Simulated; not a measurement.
# InP (P6_3mc): further runs

Runs on InP. Level: PBEsol. Tasks: band structure.

Program: an electronic-structure code. These are calculated values, not measurements. Logs are shortened: lines on timing, memory, paths and dates and some standing lists are left out, and cuts for length are marked.

## Step 1: The structure

It takes space group P6_3mc (No. 186, hexagonal). The conventional cell has a = 4.168 Å, b = 4.168 Å, c = 6.840 Å, α = 90.00°, β = 90.00°, γ = 120.00°. In (site symmetry 3m) is surrounded by 4 P at 2.55 to 2.56 Å. P (site symmetry 3m) is surrounded by 4 In at 2.55 to 2.56 Å.

Measurements of this composition are mostly on another form, of space group No. 216.

## Step 2: Band structure, PBEsol

The input, input.yaml:

```yaml
crystal:
  lattice:
    - [4.1681106533, 0.0, 0.0]
    - [-2.0840553266, 3.6096897115, 0.0]
    - [0.0, 0.0, 6.83999007]
  atoms:
    - { symbol: In, position: [0.3333333333, 0.6666666667, 0.00019625] }
    - { symbol: In, position: [0.6666666667, 0.3333333333, 0.50019625] }
    - { symbol: P, position: [0.3333333333, 0.6666666667, 0.37480475] }
    - { symbol: P, position: [0.6666666667, 0.3333333333, 0.87480475] }
kpoints:
  mp_grid: { grid: [5, 5, 3] }
  band_path:
    path:
      - [0.0, 0.0, 0.0]
      - [0.5, 0.0, 0.0]
      - [0.3333333333, 0.3333333333, 0.0]
      - [0.0, 0.0, 0.0]
      - [0.0, 0.0, 0.5]
      - [0.5, 0.0, 0.5]
      - [0.3333333333, 0.3333333333, 0.5]
      - [0.0, 0.0, 0.5]
    npoints: 8
scf:
  occupations: { method: fermi_dirac, width: 0.05 }
hamiltonian:
  xc: pbesol
  pseudopotentials: { kind: all_electron, lapw: { basis_error: 0.002 } }
output:
  forces: true
  stress: true
  eigenvalues: true
```

Potentials or basis: all-electron LAPW, scalar-relativistic.

Started as:

```bash
dft run input.yaml --threads 2 --pin off --max-ram 8192MiB --backend cpu --events-out ev --progress --plain --runs-dir out
```

Output:

```text
Warning: RAYON_NUM_THREADS=2 ignored (pool sized by the plan → 2); use --threads N
LAPW: plane waves up to 7.600 Å⁻¹, error target 2.0e-3 eV per atom; small_component_spin mean_spin; P in spheres of 1.105 Å, 13 of its electrons in bands, Dirac shells []; In in spheres of 1.450 Å, 21 of its electrons in bands, Dirac shells [] (how accurate: hamiltonian.pseudopotentials.lapw.basis_error, Limitations)
Engine: dft, x86_64-unknown-linux-gnu
Pseudopotentials: kind: all_electron
Pseudopotential: In, LAPW, valence charge 21, lapw/all_electron/scalar/gaussian/In, Koelling and Harmon's equation, gaussian nucleus
Pseudopotential: P, LAPW, valence charge 13, lapw/all_electron/scalar/gaussian/P, Koelling and Harmon's equation, gaussian nucleus
Functional definition: PBEsol
  exchange = pbesol_x
  correlation = pbesol_c
Crystal: 4 atoms, lattice volume = 102.912 Å³
Basis set: ecut = 220.0574743473282 eV, 761 PW (Γ), exchange–correlation at level 2
Bands: 41, of which v1, the nominal top of the filled ones, is band 34 counted from 1 (33 counted from 0)
Symmetry: 12 space group operations
Space group: P63mc (ITA 186), of the structure as read, at distance tolerance 4.7e-5 Å
k-points: 10 of 75 (time reversal used)
Non-local potential: In, projectors of the file, none
Non-local potential: P, projectors of the file, none
Initial density: superposition of atomic densities (chi_scale 0.1, normalization cell, long waves kept (reshape's long-wave potential 0.00 eV rms))
Initial wavefunctions: plane waves of lowest kinetic energy (no species holds an atomic orbital)
Functional: x = pbesol(κ = 0.804, μ = 0.12345679012345678), c = pbesol(β = 0.046)
iter 1 solved again at ethr=3.30e-3 eV; its pass at ethr=1.00e-1 eV (dr2=2.25e0 eV) is discarded
SCF iter   1: F=—  HF=-338535.398381 eV  |F-HF|=—  |Δ(HF+E_count)|=         —  Δρ=3.45e-2  dr2=2.25e0  ethr=3.30e-3  ⟨swp⟩=2.0  Hψ=2771  notcnv=0
preconditioner: auto → Resta (q_TF=auto, 2.546 Å⁻¹)  ε∞=3.5  [insulator: Δε(μ)=0.979 eV  Ē_g=13.766 eV  σ=0.050 eV  W_gap=1.00  n_scr=34 (ndim 8)  ℏωp=22.0 eV  f_vac=0.056  D(μ)=0.00/eV (n_scr^D=0)  ε∞_Penn≈3.5]
SCF iter   2: F=—  HF=-338534.680221 eV  |F-HF|=—  |Δ(HF+E_count)|=   7.18e-1  Δρ=1.59e-2  dr2=3.93e-1  ethr=3.30e-3  ⟨swp⟩=2.2  Hψ=1213  notcnv=0
SCF iter   3: F=—  HF=-338534.591846 eV  |F-HF|=—  |Δ(HF+E_count)|=   8.84e-2  Δρ=6.87e-3  dr2=7.42e-2  ethr=5.77e-4  ⟨swp⟩=2.1  Hψ=1211  notcnv=0
iter 4 solved again at ethr=1.03e-5 eV; its pass at ethr=1.09e-4 eV (dr2=6.99e-3 eV) is discarded
SCF iter   4: F=—  HF=-338534.583871 eV  |F-HF|=—  |Δ(HF+E_count)|=         —  Δρ=1.98e-3  dr2=6.95e-3  ethr=1.03e-5  ⟨swp⟩=2.1  Hψ=2052  notcnv=0
the basis was enlarged: its passes take 2.5 MiB over the memory plan, 2 of 2 planned eigensolver slots
SCF iter   5: F=—  HF=-338534.582365 eV  |F-HF|=—  |Δ(HF+E_count)|=   1.51e-3  Δρ=6.70e-4  dr2=7.39e-4  ethr=1.02e-5  ⟨swp⟩=2.0  Hψ=1141  notcnv=0
SCF iter   6: F=—  HF=-338534.583131 eV  |F-HF|=—  |Δ(HF+E_count)|=   7.66e-4  Δρ=1.98e-4  dr2=6.88e-5  ethr=1.09e-6  ⟨swp⟩=3.0  Hψ=1196  notcnv=0
SCF iter   7: F=—  HF=-338534.583235 eV  |F-HF|=—  |Δ(HF+E_count)|=   1.04e-4  Δρ=4.34e-5  dr2=3.13e-6  ethr=1.01e-7  ⟨swp⟩=3.0  Hψ=1222  notcnv=0
SCF iter   8: F=—  HF=-338534.583241 eV  |F-HF|=—  |Δ(HF+E_count)|=   6.24e-6  Δρ=1.00e-5  dr2=1.46e-7  ethr=4.61e-9  ⟨swp⟩=3.0  Hψ=1221  notcnv=0
SCF iter   9: F=-338534.583241 eV  HF=-338534.583241 eV  |F-HF|=1.69e-8  |Δ(HF+E_count)|=   1.92e-7  Δρ=3.18e-6  dr2=1.30e-8  ethr=2.15e-10  ⟨swp⟩=3.0  Hψ=1214  notcnv=0
SCF 1 converged in 9 iterations: F = -338534.583241 eV  dr2 = 1.30e-8
NSCF: frozen V_eff on 57 k-points
SCF converged after 9 iterations
Free energy (F): -338534.583241 eV
Harris-Foulkes:  -338534.583241 eV  (|F-HF|=1.69e-8)
Internal energy: -338534.583141 eV  (E = F + TS)
E sigma→0 (E₀):  -338534.583191 eV
Entropy (-TS):   -0.000100 eV (-0.025 meV/atom)
Fermi energy:    9.028430 eV
--- Per-component energies (eV) ---
  E_band       = -3187.629870
  E_kinetic    = 354442.835895
  E_xc         = -9789.956421
  E_electrostatic = -683187.462615  (all electrons and nuclei)
  E_smearing   = -0.000100  (= −TS)
  E_closure    = 0.000000  (closes the sum)
  E_atoms      = -338516.398847  (free atoms, spherical and without spin; not in F)
  Σ components = -338534.583241   (vs F -338534.583241, Δ=0.00e0)
  Basis errors (estimates in eV, not in F): energy 8.5e-4 per atom: plane waves 7.8e-4 (4.6e-4 summed), levels above the bands 1.9e-51, relativity 2.2e-8, radial functions 7.4e-5, core shells 4.7e-8; eigenvalues (radial functions only) 1.5e-6; not estimated: angular momenta, meshes, grids; target (lapw.basis_error) 2.0e-3; muffin-tin radii P 1.105 Å, In 1.450 Å
--- Forces (eV/Å), atoms counted from 1 ---
  atom   1  In    -0.00000000     0.00000000     0.00337369
  atom   2  In     0.00000000    -0.00000000     0.00337369
  atom   3  P      0.00000000     0.00000000    -0.00337570
  atom   4  P     -0.00000000    -0.00000000    -0.00337570
  max |Σ_I F_I| component: 4.02e-6 eV/Å
--- Stress (GPa, compression-positive) ---
       -0.813189      -0.000000       0.000000
       -0.000000      -0.813189       0.000000
        0.000000       0.000000      -0.964431
  P = ⅓ Tr σ = -0.8636 GPa (-8.636 kbar)
--- Band table (eV; the first three rows and the last of 10) ---
  k-point 0: bands = ["-158.5699", "-158.5699", "-109.3120", "-109.3120", "-109.3068", "-109.3068", "-109.3067", "-109.3067", "-106.1063", "-106.1063", "-64.6345", "-64.6343", "-64.6330", "-64.6330", "-64.6330", "-64.6330", "-5.5540", "-5.4415", "-5.4342", "-5.4342", "-5.4129", "-5.4129", "-5.3128", "-5.3128", "-5.2806", "-5.2806", "-2.7180", "-1.0336", "2.9963", "7.7135", "7.7135", "8.6245", "8.7322", "8.7322", "9.2867", "9.8221", "12.6010", "12.6010", "12.8919", "14.1011", "14.1011"]
  k-point 1: bands = ["-158.5699", "-158.5699", "-109.3120", "-109.3120", "-109.3067", "-109.3067", "-109.3067", "-109.3067", "-106.1063", "-106.1063", "-64.6344", "-64.6343", "-64.6330", "-64.6330", "-64.6330", "-64.6330", "-5.5265", "-5.4703", "-5.4300", "-5.4300", "-5.4193", "-5.4193", "-5.3037", "-5.3037", "-5.2876", "-5.2876", "-2.4144", "-1.6245", "4.1328", "6.4410", "7.9323", "7.9323", "8.4346", "8.4346", "10.1024", "10.5493", "12.8769", "12.8769", "12.9305", "13.5838", "13.5838"]
  k-point 2: bands = ["-158.5699", "-158.5699", "-109.3120", "-109.3120", "-109.3068", "-109.3068", "-109.3067", "-109.3067", "-106.1063", "-106.1063", "-64.6345", "-64.6343", "-64.6331", "-64.6331", "-64.6331", "-64.6330", "-5.5729", "-5.4788", "-5.4257", "-5.4183", "-5.3923", "-5.3915", "-5.3202", "-5.3096", "-5.2925", "-5.2759", "-2.3285", "-0.7605", "3.1627", "5.9023", "6.4861", "7.1633", "8.1798", "8.3538", "10.7771", "10.9239", "12.5613", "13.1486", "13.1968", "14.3830", "14.8223"]
  k-point 9: bands = ["-158.5699", "-158.5699", "-109.3120", "-109.3120", "-109.3068", "-109.3068", "-109.3068", "-109.3068", "-106.1063", "-106.1063", "-64.6344", "-64.6344", "-64.6332", "-64.6332", "-64.6331", "-64.6331", "-5.5841", "-5.5689", "-5.3950", "-5.3851", "-5.3750", "-5.3678", "-5.3141", "-5.3030", "-5.2933", "-5.2833", "-0.7381", "-0.4897", "3.0038", "3.3065", "5.5235", "6.2813", "6.6744", "7.2396", "11.0534", "11.7424", "12.6993", "12.8279", "13.5892", "15.0296", "15.8009"]
```

Run time: 7.8 s. Hardware: 2 threads of Intel Xeon 6975P-C (Granite Rapids), shared host; peak memory 0.37 GiB.

What came out:

| Quantity | Value |
| --- | --- |
| Free energy | -338534.5832 eV |
| Pressure | -0.9 GPa |
| Largest force | 0.003 eV/Å |
| Band gap on the k mesh | 0.55 eV, direct |
| Band gap along the path | 0.55 eV, direct |

Forces in eV/Å, atoms in the order of the input:
```
In   0.000  0.000  0.003
In   0.000  0.000  0.003
P    0.000  0.000 -0.003
P    0.000  0.000 -0.003
```

Levels at the corners of the path, in eV from the valence-band top:
| point | band 32 | band 33 | band 34 | band 35 | band 36 | band 37 |
| --- | --- | --- | --- | --- | --- | --- |
| Γ | -0.11 | 0.00 | 0.00 | 0.55 | 1.09 | 3.87 |
| M | -2.31 | -1.95 | -0.99 | 1.74 | 2.42 | 3.57 |
| K | -2.54 | -2.54 | -2.30 | 2.49 | 4.18 | 4.18 |
| Γ | -0.11 | 0.00 | 0.00 | 0.55 | 1.09 | 3.87 |
| A | -0.56 | -0.56 | -0.56 | 1.66 | 1.66 | 4.46 |
| L | -1.80 | -1.74 | -1.74 | 1.65 | 1.65 | 3.20 |
| H | -3.23 | -1.44 | -1.44 | 2.42 | 2.42 | 4.55 |
| A | -0.56 | -0.56 | -0.56 | 1.66 | 1.66 | 4.46 |

Caveat: spin-orbit coupling is left out, which moves the levels of the heavy elements.

## Step 3: Band structure, PBEsol, spin-orbit coupling, no magnetisation

Edit input.yaml of step 2 so:

```diff
@@ -28,2 +28,5 @@
   pseudopotentials: { kind: all_electron, lapw: { basis_error: 0.002 } }
+magnetization:
+  noncollinear: true
+  spin_orbit: true
 output:
```

Potentials or basis: all-electron LAPW, relativistic spinors.

Started as:

```bash
dft run input.yaml --threads 2 --pin off --max-ram 8192MiB --backend cpu --events-out ev --progress --plain --runs-dir out
```

Output:

```text
Warning: RAYON_NUM_THREADS=2 ignored (pool sized by the plan → 2); use --threads N
[... 72 lines left out ...]
  k-point 1: bands = ["-158.5773", "-158.5773", "-158.5773", "-158.5773", "-109.9279", "-109.9279", "-109.9279", "-109.9279", "-109.0156", "-109.0156", "-109.0156", "-109.0156", "-109.0121", "-109.0121", "-109.0121", "-109.0121", "-106.0690", "-106.0690", "-106.0690", "-106.0690", "-69.2445", "-69.2445", "-69.2445", "-69.2445", "-62.5726", "-62.5726", "-62.5725", "-62.5725", "-62.5717", "-62.5717", "-62.5717", "-62.5717", "-5.9029", "-5.9029", "-5.8916", "-5.8916", "-5.8875", "-5.8875", "-5.8814", "-5.8814", "-5.1127", "-5.1127", "-5.1015", "-5.1015", "-5.0288", "-5.0288", "-5.0196", "-5.0196", "-4.9953", "-4.9953", "-4.9727", "-4.9727", "-2.4148", "-2.4148", "-1.6237", "-1.6237", "4.1311", "4.1311", "6.4381", "6.4381", "7.8726", "7.8726", "7.9799", "7.9799", "8.3870", "8.3870", "8.4718", "8.4718", "10.1003", "10.1003", "10.5447", "10.5447", "12.6658", "12.6658", "12.9972", "12.9972", "13.0019", "13.0019", "13.4630", "13.4630", "13.6846", "13.6846"]
  k-point 2: bands = ["-158.5773", "-158.5773", "-158.5773", "-158.5773", "-109.9279", "-109.9279", "-109.9279", "-109.9279", "-109.0156", "-109.0156", "-109.0156", "-109.0156", "-109.0121", "-109.0121", "-109.0121", "-109.0121", "-106.0690", "-106.0690", "-106.0690", "-106.0690", "-69.2445", "-69.2445", "-69.2445", "-69.2445", "-62.5727", "-62.5727", "-62.5725", "-62.5725", "-62.5717", "-62.5717", "-62.5717", "-62.5717", "-5.9503", "-5.9065", "-5.8945", "-5.8917", "-5.8881", "-5.8792", "-5.8673", "-5.8500", "-5.1779", "-5.1102", "-5.0925", "-5.0528", "-5.0468", "-5.0206", "-5.0129", "-5.0081", "-5.0060", "-4.9990", "-4.9685", "-4.9656", "-2.3299", "-2.3273", "-0.7624", "-0.7569", "3.1581", "3.1666", "5.8597", "5.9328", "6.4709", "6.4960", "7.1552", "7.1613", "8.1271", "8.2054", "8.3561", "8.3580", "10.7614", "10.7809", "10.8872", "10.9560", "12.5358", "12.5473", "13.0251", "13.1136", "13.2370", "13.2921", "14.3552", "14.4088", "14.8081", "14.8316"]
  k-point 9: bands = ["-158.5773", "-158.5773", "-158.5773", "-158.5773", "-109.9279", "-109.9279", "-109.9279", "-109.9279", "-109.0156", "-109.0156", "-109.0156", "-109.0156", "-109.0121", "-109.0121", "-109.0121", "-109.0121", "-106.0690", "-106.0690", "-106.0690", "-106.0690", "-69.2445", "-69.2445", "-69.2445", "-69.2445", "-62.5726", "-62.5726", "-62.5726", "-62.5726", "-62.5718", "-62.5718", "-62.5718", "-62.5718", "-5.9552", "-5.9499", "-5.9264", "-5.8858", "-5.8658", "-5.8634", "-5.8443", "-5.8411", "-5.1982", "-5.1296", "-5.1016", "-5.0832", "-5.0188", "-5.0171", "-5.0048", "-4.9984", "-4.9862", "-4.9788", "-4.9665", "-4.9600", "-0.7378", "-0.7370", "-0.4896", "-0.4893", "3.0040", "3.0050", "3.3055", "3.3083", "5.5048", "5.5236", "6.2733", "6.2781", "6.6348", "6.7048", "7.2357", "7.2376", "11.0381", "11.0616", "11.7384", "11.7418", "12.6858", "12.6986", "12.7918", "12.8606", "13.5457", "13.6254", "15.0049", "15.0469", "15.7459", "15.8310"]
```

bands.tsv:

```text
[... 71 lines left out ...]
```

Wall time 41 s (2 threads of Intel Xeon 6975P-C (Granite Rapids), shared host); peak memory 0.69 GiB.

Results:

- Free energy: -338620.7703 eV
- Pressure: -0.9 GPa
- Largest force: 0.003 eV/Å
- Band gap on the k mesh: 0.53 eV, direct
- Band gap along the path: 0.53 eV, direct

Forces in eV/Å, atoms in the order of the input:
```
In   0.000  0.000  0.003
In   0.000  0.000  0.003
P    0.000  0.000 -0.003
P    0.000  0.000 -0.003
```

Levels at the corners of the path, in eV from the valence-band top:
```tsv
point	band 65	band 66	band 67	band 68	band 69	band 70	band 71	band 72
Γ	-0.04	-0.04	0.00	0.00	0.53	0.53	1.06	1.06
M	-1.98	-1.98	-1.02	-1.02	1.71	1.71	2.39	2.39
K	-2.57	-2.52	-2.32	-2.32	2.46	2.46	4.12	4.17
Γ	-0.04	-0.04	0.00	0.00	0.53	0.53	1.06	1.06
A	-0.55	-0.55	-0.55	-0.55	1.63	1.63	1.63	1.63
L	-1.75	-1.75	-1.75	-1.75	1.62	1.62	1.62	1.62
H	-1.49	-1.49	-1.46	-1.46	2.37	2.37	2.42	2.42
A	-0.55	-0.55	-0.55	-0.55	1.63	1.63	1.63	1.63
```
